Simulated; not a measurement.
**ZrO2: equation of state with LDA**

Crystal: ZrO2.

```
CELL_PARAMETERS angstrom
-2.00760 2.00760 5.34589
2.00760 -2.00760 5.34589
2.00760 2.00760 -5.34589
ATOMIC_POSITIONS crystal
Zr 0.75000 0.25000 0.50000
Zr 0.00000 0.00000 0.00000
O 0.54839 0.04839 0.50000
O 0.95161 0.45161 0.50000
O 0.20161 0.20161 0.00000
O 0.79839 0.79839 0.00000
```

Measurements of this composition are mostly on another form, of space group No. 14.

```
Program             : unnamed code
Task                : equation of state
Functional          : LDA
Potentials or basis : all-electron LAPW, scalar-relativistic
Basis error allowed : 0.002 eV/atom
k mesh              : 9 × 9 × 9
Occupations         : fermi-dirac, width 0.05 eV
Spin                : no spin polarisation
```

| Quantity | Value |
| --- | --- |
| Equilibrium volume | 13.90 Å³/atom |
| Bulk modulus at fixed shape and positions | 204 GPa |
| Pressure derivative of the bulk modulus | 4.2 |

Energy against volume, from the lowest point:
```
volume (Å³/atom)  energy (meV/atom)
          13.502               6.97
          13.790               0.00
          14.077               0.90
          14.364               8.90
          14.652              23.27
          14.939              43.36
          15.226              68.58
```

All runs of the series together: 2.8 min on 4 threads of Arm Neoverse V2, with other jobs on the host.

Caveat: the cell was scaled at fixed shape and fractional positions, which overstates the stiffness of a crystal with free parameters, most of all of layers and chains.
